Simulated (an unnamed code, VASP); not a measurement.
**Two plane-wave programs on AlAu**

```
CELL_PARAMETERS angstrom
3.22394 0.00000 0.00000
0.00000 3.22394 0.00000
0.00000 0.00000 3.22394
ATOMIC_POSITIONS crystal
Au 0.50000 0.50000 0.50000
Al 0.00000 0.00000 0.00000
```

The cell comes from a database or a generator and needn't be the stable form of this composition.

Alike in both runs: task single point; functional PBEsol; k mesh 8 × 8 × 8; occupations fermi-dirac, width 0.05 eV; no spin polarisation.

```csv
,VASP,unnamed code
version,VASP 6.6.1,unnamed code
potentials or method,"VASP PAW PBE potentials, release 64 (Au, Al)",unnamed-code PAW
plane-wave cutoff (eV),520,420
valence electrons in the cell,14,22
```

VASP gave:

| Property | Result |
| --- | --- |
| gap on the k mesh at the Fermi level (eV) | none |
| pressure (GPa) | -5.3 |

Q: What did the unnamed code give for the same quantities?

A: gap on the k mesh at the Fermi level (eV): none; pressure (GPa): -5.2.

A gap of «none» marks a metal or a gap that the smearing closes. The two sets of potentials don't hold the same shells in valence.

Caveats: the PAW data sets were made with another functional, which shifts forces and pressure a little (VASP); the PAW data sets come from PBE, with cores solved anew for the run's functional, which leaves a small shift of forces and pressure (unnamed code). Spin-orbit coupling is left out, which matters for the levels of Au.

Run times:

|  | VASP | unnamed code |
| --- | --- | --- |
| wall time | not given | 0.62 s |
| run on | 1 core | 2 threads |
| processor | AMD EPYC 7R13 (Zen 3) | Arm Neoverse V2 |
| launch command | `mpirun -np 1 vasp_std > vasp.out` | `dft run input.yaml --threads 2 --pin off --max-ram 5632MiB --backend cpu --events-out ev --progress --plain --runs-dir out` |

Each run was timed once on a host shared with other jobs, which can slow it. A time includes anything else that the run computed. The unnamed code was a development build. These times show the scale of the cost.
